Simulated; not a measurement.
CaBe2Ge2: reading a single point

```yaml
crystal:
  lattice:
    - [3.99496, 0.00000, 0.00000]
    - [0.00000, 3.99496, 0.00000]
    - [0.00000, 0.00000, 9.85820]
  atoms:
    - { symbol: Ge, position: [0.25000, 0.25000, 0.36800] }
    - { symbol: Ge, position: [0.75000, 0.75000, 0.63200] }
    - { symbol: Ca, position: [0.25000, 0.25000, 0.74900] }
    - { symbol: Ca, position: [0.75000, 0.75000, 0.25100] }
    - { symbol: Be, position: [0.25000, 0.25000, 0.10800] }
    - { symbol: Be, position: [0.75000, 0.75000, 0.89200] }
    - { symbol: Ge, position: [0.75000, 0.25000, 0.00000] }
    - { symbol: Ge, position: [0.25000, 0.75000, 0.00000] }
    - { symbol: Be, position: [0.75000, 0.25000, 0.50000] }
    - { symbol: Be, position: [0.25000, 0.75000, 0.50000] }
```

Method: PBE, no spin polarisation; PAW, plane waves to 420 eV, 9×9×4 Γ-centred mesh, gaussian occupations (width 0.1435 eV), atoms fixed.

**Charges.** Bader charges in e: Ca +1.32, Be +1.27, Ge -2.34 to -1.53. In the mean Ca gives up most and Ge takes most.
**Forces.** The largest is on Be5 (and as large on other atoms): 2.17 eV/Å, components (0.00, 0.00, 2.17). It makes 118° with the line to a nearest neighbour, Ge7 at 2.26 Å.
**Formation energy.** -0.20 eV an atom against the elements' usual phases (free molecules for gases, crystals otherwise, with no correction for O₂ or N₂), so it is bound against them; other compounds may still compete. Relaxing would lower it.
**Electronic structure.** It is a metal, with about 1.9 states/eV a cell as the mean within 0.25 eV of the Fermi level.
**Stress.** The pressure is 3.3 GPa (compression positive), so with the atoms held at these fractions the cell would first expand; the forces are large, so a full relaxation may end otherwise. The principal stresses 1.4, 4.3, 4.3 GPa differ, so its shape would change too.

Origin: a database entry at a rescaled volume. Caveats: forces this large suggest misplaced atoms in the database entry; atoms or cell far from equilibrium.

Cost: the run behind this (10 atoms in its input) took 2.1 min (wall time) on one thread (processor not recorded). The program was a development build.
